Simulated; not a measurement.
A vibration from a frozen displacement in BP

Level of theory: DFT r2SCAN, scalar-relativistic, plane waves, PAW. Cutoff 500 eV, Γ-centred 10×10×10 k-points, Gaussian smearing of 0.05 eV. No spin polarisation. Energies are free energies at this smearing, counted from the undisturbed cell; pressure is positive in compression.

Reference structure (relaxed at this level):

```
CELL_PARAMETERS angstrom
0.00000 2.26827 2.26827
2.26827 0.00000 2.26827
2.26827 2.26827 0.00000
ATOMIC_POSITIONS crystal
B 0.00000 0.00000 0.00000
P 0.75000 0.75000 0.75000
```

Every P atom is moved by x along the Cartesian unit vector (0.577, -0.577, -0.577); the cell and all other atoms stay fixed. The cell's volume is 23.34 Å³; the moved atoms weigh 30.974 u together and the others 10.810 u.

| x (Å) | ΔE (meV/cell) | total force on the moved atoms along the move (eV/Å) | pressure (GPa) |
| --- | --- | --- | --- |
| -0.2000 | 307.39 | 2.6455 | 2.6467 |
| -0.1500 | 185.21 | 2.2146 | 1.6004 |
| -0.1000 | 87.81 | 1.6491 | 0.7785 |
| -0.0500 | 23.30 | 0.9048 | 0.2101 |
| 0.0000 | 0.00 | 0.0000 | -0.0001 |
| 0.0500 | 26.08 | -1.0714 | 0.2441 |
| 0.1000 | 110.07 | -2.3184 | 1.0509 |
| 0.1500 | 261.05 | -3.7532 | 2.5415 |
| 0.1750 | 364.68 | -4.5461 | 3.5845 |
| 0.2000 | 488.76 | -5.3846 | 4.8413 |

What frequency belongs to this motion?

The force constant is k = −dF/dx = 19.763 eV/Å², from the parabola through x = -0.0500, 0 and 0.0500. In every cell the moved atoms swing against the rest, so the mass is μ = m₁m₂/(m₁ + m₂) = 8.013 u, and ν̃ = 521.5 cm⁻¹ × √(|k|/μ) = 819 cm⁻¹. To first order in x, and within 1 %, the force on every atom lies along the move and, within each of the two groups, in proportion to the atom's mass, so this is itself a mode at the zone centre of this cell, taken without macroscopic field (the transverse frequency in a polar insulator).

How far does the harmonic law reach?

At x = -0.200 Å, kx²/2 = 395.25 meV against the computed 307.39 meV (-22.2 %): the well softens in this direction at large amplitude.

The gap closes along the scan, which can put kinks into the curve.

Timing: 10 of the runs behind this (r2SCAN single point; inputs of 2 atoms) needed 1.6 to 12 s of wall time each (median 11 s), on 1 to 2 threads of Arm Neoverse V2 or Intel Xeon at 2.5 GHz (Skylake/Cascade Lake). Launch command of the longest: `dft run input.yaml --threads 1 --pin off --max-ram 2560MiB --backend cpu --events-out ev --progress --plain --runs-dir out`. The hosts were shared, and the program was a development build.
